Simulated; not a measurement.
A plane-wave DFT run (scalar-relativistic PAW potentials unless the input names others): input and command.

```yaml
crystal:
  lattice:
    - [2.7978232636, 0.0, 0.0]
    - [0.0, 3.821597145, 0.0]
    - [0.0, 0.0, 10.6691800514]
  atoms:
    - { symbol: Al, position: [0.0, 0.0, -0.025515167] }
    - { symbol: Al, position: [0.5, 0.5, 0.1231814152] }
    - { symbol: Al, position: [1.0, 0.0, 0.2518185848] }
    - { symbol: Al, position: [0.5, 0.5, 0.400515167] }
    - { symbol: Rh, position: [1.0, 0.0, 0.4832238699] }
    - { symbol: Rh, position: [0.5, 0.5, 0.6319296295] }
    - { symbol: Rh, position: [1.0, 0.0, 0.7430703705] }
    - { symbol: Rh, position: [0.5, 0.5, 0.8917761301] }
basis:
  ecutwfc: 420
kpoints:
  mp_grid: { grid: [12, 10, 4] }
  KSPACING: 0.3
hamiltonian:
  xc: pbesol
scf:
  occupations: { method: gaussian, width: 0.1 }
  max_iter: 60
output:
  forces: true
  eigenvalues: true
  stress: true
```

```bash
dft run input.yaml --threads 2 --pin off --max-ram 5120MiB --backend cpu --events-out ev --progress --plain --runs-dir out
```

What is wrong with this input?

The program refuses it, because of a keyword of another program (kpoints.KSPACING: not typed → 0.3). Without that key it is accepted.

Abridged log:
```
Error: YAML parse error: error: line 19 column 3: unknown field `KSPACING`, expected one of mp_grid, list, band_path, initial_grid, further_shifts
  --> <input>:19:3
   |
17 | kpoints:
18 |   mp_grid: { grid: [12, 10, 4] }
19 |   KSPACING: 0.3
   |   ^ unknown field `KSPACING`, expected one of mp_grid, list, band_path, initial_grid, further_shifts
20 | hamiltonian:
21 |   xc: pbesol
   |
```